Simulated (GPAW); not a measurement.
# ZnCdSe2 (P-4m2) in GPAW: further runs

One crystal, ZnCdSe2, is run at these levels: PBE; tasks: band structure.

Everything below comes from runs of GPAW 26.7.0. Logs are shortened: lines on timing, memory, paths and dates and some standing lists are left out, and cuts for length are marked. The log counts tension as positive stress, the text compression.

**1. The structure**

It takes space group P-4m2 (No. 115, tetragonal). The conventional cell has a = 4.150 Å, b = 4.150 Å, c = 5.962 Å, α = 90.00°, β = 90.00°, γ = 90.00°. Around Cd (site symmetry -4m2) lie 4 Se at 2.64 Å. Around Se (site symmetry 2mm) lie 2 Zn at 2.47 Å and 2 Cd at 2.64 Å. Around Zn (site symmetry -4m2) lie 4 Se at 2.47 Å.

The cell comes from a database or a generator and needn't be the stable form of this composition.

**2. Band structure, PBE**

Contents of run.py:

```python
from ase.dft.bandgap import bandgap
from ase.io import read, write
from ase.units import Bohr, GPa
from gpaw import GPAW, PW
from gpaw.elf import elf_from_dft_calculation

atoms = read('POSCAR')

calc = GPAW(mode=PW(600),
            xc='PBE',
            kpts={'size': (5, 5, 4), 'gamma': True},
            occupations={'name': 'fermi-dirac', 'width': 0.05},
            nbands=31,
            convergence={'density': 1e-05, 'energy': 1e-05},
            maxiter=150,
            txt='gpaw.txt')
atoms.calc = calc
energy = atoms.get_potential_energy()
forces = atoms.get_forces()
stress = atoms.get_stress()
calc.write('gs.gpw')
write('result.traj', atoms)
print(f'Energy: {energy:.6f} eV')
print('Forces (eV/A):')
print(forces.round(4))
print('Stress (GPa):', (stress / GPa).round(3))
print('Fermi level:', round(calc.get_fermi_level(), 4), 'eV')
print(f'Gap: {bandgap(calc)[0]:.4f} eV, direct: {bandgap(calc, direct=True)[0]:.4f} eV')

# fields on the real-space grid
write('density.cube', atoms, data=calc.get_pseudo_density() * Bohr**3)
write('potential.cube', atoms, data=calc.get_electrostatic_potential())
write('elf.cube', atoms, data=elf_from_dft_calculation(calc).data)

path = atoms.cell.bandpath('GXMGZRAZ,XR,MA', npoints=80, eps=1e-4)
bs_calc = calc.fixed_density(kpts=path, symmetry='off', nbands=51,
                             convergence={'bands': 'CBM+6.0', 'eigenstates': 1e-6}, txt='bands.txt')
bs = bs_calc.band_structure()
bs.write('bs.json')
print(f'Gap on the path: {bandgap(bs_calc)[0]:.4f} eV')
```

Contents of POSCAR:

```
ZnCdSe2
1.0
    4.1504522600      0.0000000000      0.0000000000
    0.0000000000      4.1504522600      0.0000000000
    0.0000000000      0.0000000000      5.9619723100
Cd Se Zn
1 2 1
Direct
    0.0000000000      0.0000000000      0.0000000000
    0.5000000000      0.0000000000      0.2739225900
    0.0000000000      0.5000000000      0.7260774100
    0.5000000000      0.5000000000      0.5000000000
```

Potentials or basis: GPAW PAW data sets (gpaw-data 1.2.1), pw.

Command:

```bash
OMP_NUM_THREADS=1 python run.py
```

gpaw.txt:

```text
__  _  _
 | _ |_)|_||  |
 |__||  | ||/\| - 26.7.0

Input parameters:
  mode=PW(ecut=600.0),
  convergence={'density': 1e-05, 'energy': 1e-05},
  kpts=MonkhorstPack(size=(5, 5, 4), gamma=True),
  maxiter=150,
  nbands=31,
  occupations=Occupations(name='fermi-dirac', width=0.05),
  xc=XC(name='PBE')

Diagonalizing LCAO Hamiltonian
Converting LCAO to pw mode
    .---------.
   /|         |
  / |         |
 * Se         |
 |  |         |
 |  |  Zn     |
 |  |         |
 |  .---------.
 | /  Se     /
 |/         /
 Cd--------*

Atoms  # Å, Bohr magnetons
|   | symbol |        x |        y |        z |    initial magnetic moments |
|---|--------|----------|----------|----------|-----------------------------|
| 0 |     Cd | 0.000000 | 0.000000 | 0.000000 | ( 0.0000,  0.0000,  0.0000) |
| 1 |     Se | 2.075226 | 0.000000 | 1.633119 | ( 0.0000,  0.0000,  0.0000) |
| 2 |     Se | 0.000000 | 2.075226 | 4.328853 | ( 0.0000,  0.0000,  0.0000) |
| 3 |     Zn | 2.075226 | 2.075226 | 2.980986 | ( 0.0000,  0.0000,  0.0000) |

Unit cell  # Å
| periodic |        x |        y |        z |  lengths |    angles |
|----------|----------|----------|----------|----------|-----------|
|      yes | 4.150452 | 0.000000 | 0.000000 | 4.150452 | 90.000000 |
|      yes | 0.000000 | 4.150452 | 0.000000 | 4.150452 | 90.000000 |
|      yes | 0.000000 | 0.000000 | 5.961972 | 5.961972 | 90.000000 |

Number of symmetries: 8
Symmetry operations  # r_c * U_cc + t_c -> r_c
|   | kind |            matrix            |
|---|------|------------------------------|
| 0 |  E   |  1, 0, 0,  0, 1, 0,  0, 0, 1 |
| 1 |  σ   |  1, 0, 0,  0,-1, 0,  0, 0, 1 |
| 2 |  C2  |  0, 1, 0,  1, 0, 0,  0, 0,-1 |
| 3 |  S4  |  0, 1, 0, -1, 0, 0,  0, 0,-1 |
| 4 |  S4  |  0,-1, 0,  1, 0, 0,  0, 0,-1 |
| 5 |  C2  |  0,-1, 0, -1, 0, 0,  0, 0,-1 |
| 6 |  σ   | -1, 0, 0,  0, 1, 0,  0, 0, 1 |
| 7 |  C2  | -1, 0, 0,  0,-1, 0,  0, 0, 1 |

BZ-sampling:
  Number of BZ points: 100
  Number of IBZ points: 18

  Monkhorst-Pack size: [5, 5, 4]
  Monkhorst-Pack shift: [0.0, 0.0, 0.125]

K-points  # in reciprocal-cell coordinates
|     |                                coordinates |     weight |
|-----|--------------------------------------------|------------|
|   0 | (  0.00000000,   0.00000000,   0.00000000) | 0.01000000 |
|   1 | (  0.00000000,   0.00000000,   0.25000000) | 0.02000000 |
|   2 | (  0.00000000,   0.00000000,   0.50000000) | 0.01000000 |
|   3 | (  0.20000000,   0.00000000,   0.00000000) | 0.04000000 |
|   4 | (  0.20000000,   0.00000000,   0.25000000) | 0.08000000 |
|   5 | (  0.20000000,   0.00000000,   0.50000000) | 0.04000000 |
|   6 | (  0.20000000,   0.20000000,   0.00000000) | 0.04000000 |
|   7 | (  0.20000000,   0.20000000,   0.25000000) | 0.08000000 |
|   8 | (  0.20000000,   0.20000000,   0.50000000) | 0.04000000 |
|   9 | (  0.40000000,   0.00000000,   0.00000000) | 0.04000000 |
| ... |                                            |            |
|  17 | (  0.40000000,   0.40000000,   0.50000000) | 0.04000000 |

Plane wave coefficients: 3451
Cutoff: 600.0 eV

Spin-components: 1 (collinear spins)
Bands:           31
Projectors:      22
Spin-degeneracy: 2
Datatype:        complex128

Parallelization:
  kpt:    1
  domain: 1
  band:   1

Density:
  Valence electrons: 36.0
  Components: 1
  Grid points: [24 24 35]
  Charge: 0.0  # |e|

Potential:
  Grid points: [24 24 35]

species:
  Cd:
    name:    Cadmium
    Z:       48.0
    valence: 12
    core:    36
    charge:  0.0  # [|e|]
    compensation charges:
      type: gauss
      rc: 0.38  # [Å]
      lmax: 2
    cutoffs:
      filter: 2.12  # [Å]
      core: 2.62  # [Å]
    projectors
    | kind |    occ | energy [eV] | rcut [Å] |
    |------|--------|-------------|----------|
    |   5s |  2.000 |      -5.655 |    1.191 |
    |   5p |  0.000 |      -1.186 |    1.228 |
    |   4d | 10.000 |     -11.739 |    1.164 |
    |    s |        |      21.556 |    1.191 |
    |    p |        |      26.026 |    1.228 |
    |    d |        |      15.473 |    1.164 |

    Using partial waves for Cd as LCAO basis

  Se:
    name:    Selenium
    Z:       34.0
    valence: 6
    core:    28
    charge:  0.0  # [|e|]
    compensation charges:
      type: gauss
      rc: 0.27  # [Å]
      lmax: 2
    cutoffs:
      filter: 1.77  # [Å]
      core: 2.67  # [Å]
    projectors
    | kind |    occ | energy [eV] | rcut [Å] |
    |------|--------|-------------|----------|
    |   4s |  2.000 |     -17.277 |    0.847 |
    |   4p |  4.000 |      -6.512 |    1.005 |
    |    s |        |       9.935 |    0.847 |
    |    p |        |      20.699 |    1.005 |
    |    d |        |       0.000 |    0.847 |

    Using partial waves for Se as LCAO basis

  Zn:
    name:    Zinc
    Z:       30.0
    valence: 12
    core:    18
    charge:  0.0  # [|e|]
    compensation charges:
      type: gauss
      rc: 0.37  # [Å]
      lmax: 2
    cutoffs:
      filter: 2.14  # [Å]
      core: 2.28  # [Å]
    projectors
    | kind |    occ | energy [eV] | rcut [Å] |
    |------|--------|-------------|----------|
    |   4s |  2.000 |      -5.977 |    1.286 |
    |   4p |  0.000 |      -1.117 |    1.270 |
    |   3d | 10.000 |     -10.142 |    1.180 |
    |    s |        |      21.234 |    1.286 |
    |    p |        |      26.095 |    1.270 |
    |    d |        |      17.070 |    1.180 |

    Using partial waves for Zn as LCAO basis

Reference energy: -333241.509251  # eV

eigensolver:
  PPCG
  Converge bands: occupied
  niter=2

density mixing:
  MSR1-Mixer
  Pratt-step length: 0.05
  Maximum mixing coefficient: 0.75
  Old densities: 10
  SVD Regularization: 0.005
  Good broyden scale: 1.0
  Trust region scale: 1.0
  Backstep threshold: 4.0
  History deletion threshold: 6.0
  Fourier metric: weight=20.0, sigma=0.015

occupation numbers:
  Fermi-Dirac:
    width: 0.0500  # eV

poisson solver:
  ecut: 4800.0  # eV

xc functional:
  name: PBE with 2 nearest neighbor stencil

convergence criteria:
- Maximum integral of absolute [dens]ity change: 1e-05 electrons / valence electron
- Maximum [total energy] change in last 3 cyles: 1e-05 eV / valence electron
- Maximum integral of absolute [eigenst]ate change: 4e-08 eV^2 / valence electron
maximum number of iterations: 150

SCF iterations
|iter     | |      energy | eigst |  dens |
|---------|-|-------------|-------|-------|
|iter:   1| |  -12.334037 | -0.24 |       |
|iter:   2| |  -12.197803 | -2.16 | -1.20 |
|iter:   3| |  -11.729144 | -1.48 | -1.25 |
|iter:   4| |  -11.729333 | -2.63 | -1.81 |
|iter:   5| |  -11.728765 | -3.33 | -2.23 |
|iter:   6| |  -11.728211 | -3.84 | -2.60 |
|iter:   7| |  -11.728256 | -5.04 | -3.32 |
|iter:   8| |  -11.728267c| -5.71 | -3.69 |
|iter:   9| |  -11.728267c| -7.94c| -4.78 |
|iter:  10| |  -11.728267c| -7.72c| -5.22c|

Converged in 10 steps
Energy contributions relative to reference atoms: (reference = -333241.509251)

Energy contributions:
  Kinetic:          31.568803
  Coulomb:         -27.956399
  Zero:              0.016353
  External:          0.000000
  Xc:              -15.357018
  Entropy:          -0.000011
  Spinorbit:         0.000000
  ----------------------------
  Free energy:     -11.728273
  Extrapolated:    -11.728267

dipole moment: (-28.913354, -28.913354, -19.600989)  # |e|*Ang

Fermi level: 4.100
Eigenvalues  # (at kpt = [0.000, 0.000, 0.000])
| band index |      eig [eV] | occ [0-2] |
|------------|---------------|-----------|
|          0 |        -9.195 |     2.000 |
|        ... |               |           |
|         10 |        -2.456 |     2.000 |
|         11 |        -2.423 |     2.000 |
|         12 |        -0.750 |     2.000 |
|         13 |         1.654 |     2.000 |
|         14 |         1.654 |     2.000 |
|         15 |         3.521 |     2.000 |
[... 8 lines left out ...]
|         24 |        13.043 |     0.000 |
|         25 |        13.608 |     0.000 |
|        ... |               |           |
|         30 |        15.896 |     0.000 |

Gap: 0.783 eV
Transition (v -> c):
  (s=0, k=0, n=17, [0.00, 0.00, 0.00]) -> (s=0, k=0, n=18, [0.00, 0.00, 0.00])
No difference between direct/indirect transitions

Forces  # eV/Ang
|        x |       y |        z |
|----------|---------|----------|
|  0.00000 | 0.00000 |  0.00000 |  # Cd   0
|  0.00000 | 0.00000 | -0.05618 |  # Se   1
| -0.00000 | 0.00000 |  0.05618 |  # Se   2
|  0.00000 | 0.00000 |  0.00000 |  # Zn   3

Stress tensor  # eV/Ang^3
|         x |         y |         z |
|-----------|-----------|-----------|
| -0.010093 |  0.000000 |  0.000000 |
|  0.000000 | -0.010093 |  0.000000 |
|  0.000000 |  0.000000 | -0.009259 |

# Writing to gs.gpw (mode='')
```

stdout:

```text
Energy: -11.728267 eV
Forces (eV/A):
[[ 0.      0.      0.    ]
 [ 0.      0.     -0.0562]
 [-0.      0.      0.0562]
 [ 0.      0.      0.    ]]
Stress (GPa): [-1.617 -1.617 -1.483  0.     0.     0.   ]
Fermi level: 4.1001 eV
Gap: 0.7829 eV, direct: 0.7829 eV
Gap on the path: 0.7829 eV
```

It took 3.3 min on 1 thread of Arm Neoverse V1, shared host; peak memory 0.54 GiB.

What came out:

| Item | Value |
| --- | --- |
| Free energy | -11.7283 eV |
| Pressure | 1.6 GPa |
| Largest force | 0.056 eV/Å |
| Band gap on the k mesh | 0.78 eV, direct |
| Band gap along the path | 0.78 eV, direct |

Forces on the atoms (eV/Å):
```
Cd   0.000  0.000  0.000
Se   0.000  0.000 -0.056
Se   0.000  0.000  0.056
Zn   0.000  0.000  0.000
```

Levels at the corners of the path, in eV from the valence-band top:
```tsv
point	band 14	band 15	band 16	band 17	band 18	band 19	band 20	band 21	band 22	band 23
Γ	-2.03	-2.03	-0.16	0.00	0.00	0.78	3.18	3.58	5.87	5.87
X	-3.62	-2.50	-2.11	-1.08	-0.63	3.58	4.11	5.70	5.77	6.62
M	-4.00	-2.13	-2.00	-2.00	-1.89	3.03	3.03	3.26	3.87	9.49
Γ	-2.03	-2.03	-0.16	0.00	0.00	0.78	3.18	3.58	5.87	5.87
Z	-2.77	-1.42	-1.42	-0.86	-0.86	3.27	3.64	4.09	4.15	7.42
R	-4.60	-1.07	-0.87	-0.82	-0.58	2.29	2.43	5.94	6.41	6.49
A	-3.77	-2.58	-2.40	-2.40	-2.39	4.96	5.28	5.28	5.34	6.49
Z	-2.77	-1.42	-1.42	-0.86	-0.86	3.27	3.64	4.09	4.15	7.42
X	-3.62	-2.50	-2.11	-1.08	-0.63	3.58	4.11	5.70	5.77	6.62
R	-4.60	-1.07	-0.87	-0.82	-0.58	2.29	2.43	5.94	6.41	6.49
M	-4.00	-2.13	-2.00	-2.00	-1.89	3.03	3.03	3.26	3.87	9.49
A	-3.77	-2.58	-2.40	-2.40	-2.39	4.96	5.28	5.28	5.34	6.49
```

PBE gaps usually lie below the measured ones, often by a third to a half.

**3. Band structure, PBE, spin-orbit coupling, no magnetisation**

Changes to run.py since step 2:

```diff
@@ -1,3 +1,5 @@
+import numpy as np
+from ase import Atoms
 from ase.dft.bandgap import bandgap
-from ase.io import read, write
+from ase.io import write
 from ase.units import Bohr, GPa
@@ -5,4 +7,13 @@
 from gpaw.elf import elf_from_dft_calculation
+from gpaw.spinorbit import soc_eigenstates
 
-atoms = read('POSCAR')
+atoms = Atoms(['Cd', 'Se', 'Se', 'Zn'],
+              cell=[[4.15045226, 0.0, 0.0],
+                    [0.0, 4.15045226, 0.0],
+                    [0.0, 0.0, 5.96197231]],
+              scaled_positions=[[0.0, 0.0, 0.0],
+                                [0.5, 0.0, 0.27392259],
+                                [0.0, 0.5, 0.72607741],
+                                [0.5, 0.5, 0.5]],
+              pbc=True)
 
@@ -40 +51,7 @@
 print(f'Gap on the path: {bandgap(bs_calc)[0]:.4f} eV')
+
+soc = soc_eigenstates(bs_calc, theta=90, phi=0)
+np.savetxt('soc_bands.dat', soc.eigenvalues(), fmt='%.4f')
+mesh = soc_eigenstates('gs.gpw', theta=90, phi=0)
+np.savetxt('soc_mesh.dat', mesh.eigenvalues(), fmt='%.4f')
+print('Fermi level with spin-orbit coupling:', round(mesh.fermi_level, 4), 'eV')
```

Potentials or basis: GPAW PAW data sets (gpaw-data 1.2.1), pw.

Command:

```bash
OMP_NUM_THREADS=1 python run.py
```

Run time: 3.3 min. Hardware: 1 thread of Arm Neoverse V1, shared host; peak memory 0.6 GiB.

It converged, with:

| Item | Value |
| --- | --- |
| Free energy | -11.7283 eV |
| Pressure | 1.6 GPa |
| Largest force | 0.056 eV/Å |
| Band gap on the k mesh | 0.65 eV, direct |
| Band gap along the path | 0.65 eV, direct |

Forces in eV/Å, atoms in the order of the input:
```
Cd   0.000  0.000  0.000
Se   0.000  0.000 -0.056
Se   0.000  0.000  0.056
Zn   0.000  0.000  0.000
```

Stress tensor (GPa, compression positive):
```
1.62 0.00 0.00
0.00 1.62 0.00
0.00 0.00 1.48
```

Levels at the corners of the path, in eV from the valence-band top:
```csv
point,band 34,band 35,band 36,band 37,band 38,band 39
Γ,-0.09,0.00,0.00,0.65,0.65,3.05
X,-1.20,-0.75,-0.75,3.44,3.44,3.98
M,-2.08,-1.99,-1.99,2.88,2.88,2.93
Γ,-0.09,0.00,0.00,0.65,0.65,3.05
Z,-1.04,-0.92,-0.92,3.14,3.14,3.52
R,-0.91,-0.66,-0.66,2.16,2.16,2.30
A,-2.50,-2.46,-2.46,4.80,4.80,5.14
Z,-1.04,-0.92,-0.92,3.14,3.14,3.52
X,-1.20,-0.75,-0.75,3.44,3.44,3.98
R,-0.91,-0.66,-0.66,2.16,2.16,2.30
M,-2.08,-1.99,-1.99,2.88,2.88,2.93
A,-2.50,-2.46,-2.46,4.80,4.80,5.14
```

Caveat: spin-orbit coupling was added after a scalar SCF, so levels and gaps hold it while energy, forces, pressure and moments don't; this program's spin-orbit splittings come out too wide for heavy elements.
